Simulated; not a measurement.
# Fe2Si under changes of volume

One of the cells (10.779 Å³/atom); the others are scaled copies at fixed shape and fractional positions:

```
Fe Si
1.0
    -1.34748    1.34748    4.45257
     1.34748   -1.34748    4.45257
     1.34748    1.34748   -4.45257
Fe Si
2 1
Direct
  0.66037 0.66037 0.00000
  0.33963 0.33963 0.00000
  0.00000 0.00000 0.00000
```

The cell comes from a database or a generator and needn't be the stable form of this composition.

| Item | Value |
| --- | --- |
| Program | unnamed code |
| Functional | r2SCAN |
| Potentials or basis | all-electron LAPW, scalar-relativistic |
| Cutoff | 284 eV (chosen from the basis error) |
| Basis error allowed | 0.002 eV/atom |
| k mesh | 14 × 14 × 14 |
| Occupations | fermi-dirac, width 0.05 eV |
| Spin | collinear spin, ferromagnetic start |
| Starting moments | [3.0, 3.0, 0.0] μB |

```csv
volume (Å³/atom),energy over the lowest point (meV/atom),pressure (GPa),moment (μB per cell),largest force (eV/Å)
10.133,34.34,14.6,3.05,0.620
10.348,17.75,10.2,3.24,0.710
10.564,6.94,6.1,3.40,0.761
10.779,?,?,?,?
10.995,0.00,-0.7,3.70,0.812
11.211,2.92,-3.6,3.83,0.823
11.426,9.48,-6.1,3.97,0.834
```

Question: What does the run at 10.779 Å³/atom give?

Answer: Energy over the lowest point 1.21 meV/atom; pressure 2.6 GPa; moment 3.56 μB per cell; largest force 0.797 eV/Å.

Worked out: A Birch-Murnaghan fit of order 3 (a polynomial in V^(-2/3)) to the other rows has its minimum at 10.95 Å³/atom with B0 = V·E''(V) = 158 GPa and B' = 4.7 at fixed shape and positions, which overstates the stiffness. It gives 1.18 meV/atom at 10.779 Å³/atom, against the run's 1.21, and -dE/dV = 2.5 GPa, against 2.6. A parabola through the other rows of the moment, of slope 0.703 μB per Å³/atom there, gives 3.55 μB, against the run's 3.56.

Energies are extrapolated to zero smearing.

Cost: 7 timed runs behind this (r2SCAN single point; inputs of 3 atoms) needed 62 to 75 s of wall time each (median 65 s), on 4 threads of Arm Neoverse V2. Launch command: `dft run input.yaml --threads 4 --pin off --max-ram 12288MiB --backend cpu --events-out ev --progress --plain --runs-dir out`. The hosts were shared with other jobs. The program was a development build.
